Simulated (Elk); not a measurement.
# Ge (Cmcm) in Elk: a series of runs, part 2 of 2

Elk 11.2.3 (patched build).

## (3) Band structure, TB-mBJ, spin-orbit coupling, no magnetisation

elk.in reads:

```
tasks
  0
  21

xctype
  100 208 12

rgkmax
  8.0

gmaxvr
  14.0

lmaxapw
  10

lmaxo
  10

nrmtscf
  1.5

nempty
  12

epsengy
  1e-05

maxscl
  120

stype
  3

swidth
  0.001837466

spinorb
  .true.

cmagz
  .true.

mixtype
  1

beta0
  0.15

metagga
  .true.

plot1d
  12 80
  0.0 0.0 0.0
  0.3322253894 0.3322253894 0.0
  0.0 0.5 0.0
  0.0 0.5 0.5
  0.3322253894 0.3322253894 0.5
  0.0 0.0 0.5
  0.0 0.0 0.0
  -0.5 0.5 0.0
  -0.3322253894 0.6677746106 0.0
  -0.3322253894 0.6677746106 0.5
  -0.5 0.5 0.5
  -0.5 0.5 0.0

sppath
  './'

avec
  2.81201248720 -4.90325274131 0.00000000000
  2.81201248720 4.90325274131 0.00000000000
  0.00000000000 0.00000000000 8.93386127103

atoms
  1
  'Ge.in'
  2
  0.3334466300 0.6665533700 0.2500000000   0.000 0.000 0.000
  0.6665533700 0.3334466300 0.7500000000   0.000 0.000 0.000

ngridk
  7 7 4
```

Ge.in reads:

```
 'Ge'                                       : spsymb
 'germanium'                                : spname
  -32.0000                                  : spzn
   132414.6196                              : spmass
  0.353553E-06    2.4000    46.1060    500    : rminsp, rmt, rmaxsp, nrmt
  12                                        : nstsp
   1   0   1   2.00000  T                   : nsp, lsp, ksp, occsp, spcore
   2   0   1   2.00000  T
   2   1   1   2.00000  T
   2   1   2   4.00000  T
   3   0   1   2.00000  T
   3   1   1   2.00000  T
   3   1   2   4.00000  T
   3   2   2   4.00000  F
   3   2   3   6.00000  F
   4   0   1   2.00000  F
   4   1   1   1.00000  F
   4   1   2   1.00000  F
   1                                        : apword
    0.1500   0  F                           : apwe0, apwdm, apwve
   0                                        : nlx
   5                                        : nlorb
   0   2                                    : lorbl, lorbord
    0.1500   0  F                           : lorbe0, lorbdm, lorbve
    0.1500   1  F
   1   2                                    : lorbl, lorbord
    0.1500   0  F                           : lorbe0, lorbdm, lorbve
    0.1500   1  F
   2   2                                    : lorbl, lorbord
    0.1500   0  F                           : lorbe0, lorbdm, lorbve
    0.1500   1  F
   2   2                                    : lorbl, lorbord
    0.1500   0  F                           : lorbe0, lorbdm, lorbve
   -1.0759   0  T
   0   2                                    : lorbl, lorbord
    0.1500   0  F                           : lorbe0, lorbdm, lorbve
   -0.4380   0  T
```

Potentials or basis: APW+lo.

Started as:

```sh
> OMP_NUM_THREADS=2 elk
```

INFO.OUT:

```text
┌─────────────────────────┐
│ Elk code version 11.2.3 │
└─────────────────────────┘

All units are atomic (Hartree, Bohr, etc.)

┌─────────────────────────────────────────────────┐
│ Ground-state run starting from atomic densities │
└─────────────────────────────────────────────────┘

Lattice vectors :
   2.812012487      -4.903252741       0.000000000
   2.812012487       4.903252741       0.000000000
   0.000000000       0.000000000       8.933861271

Reciprocal lattice vectors :
   1.117204375     -0.6407160347       0.000000000
   1.117204375      0.6407160347      -0.000000000
  -0.000000000       0.000000000      0.7033000756

Unit cell volume      :    246.3603002
Brillouin zone volume :    1.006859519

Muffin-tin inner radius fraction :   0.1000000000E-01

Nuclei treated as point charges

Species : 1 (Ge)
[... 248 lines left out ...]
Moments :
 interstitial                :  -0.2943228085E-18
 muffin-tins
  species : 1 (Ge)
   atom 1                    :    0.000000000
   atom 2                    :    0.000000000
 total in muffin-tins        :    0.000000000
 total moment                :  -0.2943228085E-18

Tran-Blaha '09 constant c :    1.111824711

RMS change in Kohn-Sham potential (target) :   0.2741051618E-04 (   1000000.000    )
Absolute change in total energy (target)   :   0.3090590326E-06 (  0.1000000000E-05)

Convergence targets achieved

┌──────────────────┐
│ Loop number : 22 │
└──────────────────┘

Energies :
 Fermi                       :     0.28131198494645
 sum of occupied eigenvalues :     -2419.9105092682
 electron kinetic            :      4289.1192439736
 core electron kinetic       :      3975.1246552433
 Coulomb                     :     -8327.6288652765
 Coulomb potential           :     -6492.6771455230
 nuclear-nuclear             :     -594.30830276146
 electron-nuclear            :     -8987.2162198487
 Madelung                    :     -5081.2902925150
 xc potential                :     -216.35260771887
 xc effective B-field        :    -0.27495103656594E-11
 external B-field            :      0.0000000000000
 exchange                    :      0.0000000000000
 correlation                 :      0.0000000000000
 electron entropic           :    -0.31779211589224E-03
[... 24 lines left out ...]
Moments :
 interstitial                :  -0.2943212528E-18
 muffin-tins
  species : 1 (Ge)
   atom 1                    :    0.000000000
   atom 2                    :    0.000000000
 total in muffin-tins        :    0.000000000
 total moment                :  -0.2943212528E-18

Tran-Blaha '09 constant c :    1.111824711

┌──────────────────────────────┐
│ Self-consistent loop stopped │
└──────────────────────────────┘

Warning : core states of species 1 leak from the muffin-tin :   0.3026339160E-03

Wrote STATE.OUT
```

BANDLINES.OUT:

```text
0.000000000      -2.244577535
   0.000000000       2.880864980

  0.7423273171      -2.244577535
  0.7423273171       2.880864980

   1.111629609      -2.244577535
   1.111629609       2.880864980

   1.463279646      -2.244577535
   1.463279646       2.880864980

   1.832581938      -2.244577535
   1.832581938       2.880864980

   2.574909255      -2.244577535
   2.574909255       2.880864980

   2.926559293      -2.244577535
   2.926559293       2.880864980

   3.567275328      -2.244577535
   3.567275328       2.880864980

   3.942152386      -2.244577535
   3.942152386       2.880864980

   4.293802423      -2.244577535
   4.293802423       2.880864980

   4.668679481      -2.244577535
   4.668679481       2.880864980

   5.020329519      -2.244577535
   5.020329519       2.880864980
```

Run time: 25 min. Hardware: 2 threads of Arm Neoverse V1, shared host; peak memory 0.51 GiB.

Results:

| Item | Value |
| --- | --- |
| Band gap along the path | none (metal or under the smearing width) |
| Density of states at the Fermi level | 0.96 states/eV per cell |

Levels at the corners of the path, in eV from the Fermi level:
| point | band 25 | band 26 | band 27 | band 28 | band 29 | band 30 | band 31 | band 32 |
| --- | --- | --- | --- | --- | --- | --- | --- | --- |
| Γ | -5.59 | -5.59 | 6.63 | 6.63 | 6.91 | 6.91 | 8.71 | 8.71 |
| X | -4.10 | -4.10 | -0.01 | -0.01 | 0.10 | 0.10 | 0.89 | 0.89 |
| S | -2.18 | -2.18 | -1.27 | -1.27 | -0.92 | -0.92 | 1.37 | 1.37 |
| R | -4.97 | -4.97 | -4.97 | -4.97 | 4.14 | 4.14 | 4.14 | 4.14 |
| A | -3.73 | -3.73 | -3.65 | -3.65 | -2.47 | -2.47 | -2.37 | -2.37 |
| Z | 1.89 | 1.89 | 1.89 | 1.89 | 7.80 | 7.80 | 7.80 | 7.80 |
| Γ | -5.59 | -5.59 | 6.63 | 6.63 | 6.91 | 6.91 | 8.71 | 8.71 |
| Y | -2.22 | -2.22 | -1.29 | -1.29 | -0.99 | -0.99 | 1.34 | 1.34 |
| X1 | -4.10 | -4.10 | -0.01 | -0.01 | 0.10 | 0.10 | 0.89 | 0.89 |
| A1 | -3.73 | -3.73 | -3.65 | -3.65 | -2.47 | -2.47 | -2.37 | -2.37 |
| T | -5.00 | -5.00 | -5.00 | -5.00 | 4.29 | 4.29 | 4.29 | 4.29 |
| Y | -2.22 | -2.22 | -1.29 | -1.29 | -0.99 | -0.99 | 1.34 | 1.34 |

Caveat: this is a model potential without an energy functional, so only levels have meaning; spin-orbit coupling enters by a second variation, which tends to give splittings of heavy p shells too low and no reliable volumes; some core charge leaks from the spheres.
